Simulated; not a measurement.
## Property card for LiZn

Theory: DFT PBEsol, scalar-relativistic, plane waves, PAW.

Settings: cutoff 420 eV, Γ-centred mesh 12×12×12 on the computed 4-atom cell, Gaussian smearing of 0.10 eV; no spin polarisation.

The structure is relaxed at this level of theory with its symmetry kept. Whether it is the stable form of this composition wasn't checked.

It takes space group Fd-3m (No. 227, cubic). The conventional cell has a = 6.055 Å, b = 6.055 Å, c = 6.055 Å, α = 90.00°, β = 90.00°, γ = 90.00°. Around Li (site symmetry -43m) lie 4 Li at 2.62 Å and 4 Zn at 2.62 Å. Zn (site symmetry -43m) is surrounded by 4 Li at 2.62 Å and 4 Zn at 2.62 Å.

```
Volume per atom                                                   : 13.87 Å³
Formation energy from the elements' standard states (uncorrected) : -0.199 eV/atom
Kohn–Sham band gap                                                : none (metal)
Density of states at the Fermi level                              : 1.22 states/eV per cell
Bulk modulus                                                      : 48 GPa
Its pressure derivative                                           : 4.5
Bader charges (e)                                                 : Li (2 in the cell) 0.82, Zn (2 in the cell) -0.82
```

Time and hardware: 8 of the runs behind this took 0.83 to 51 s of wall time each (median 4.4 s), on 1 to 4 threads of Arm Neoverse V1 (where recorded). For example: PBEsol single point (5 runs), 4.3 to 51 s each on one thread; PBEsol cell relaxation, 33 s on one thread. This isn't a like-for-like benchmark. Some hosts were shared, and the program was a development build.
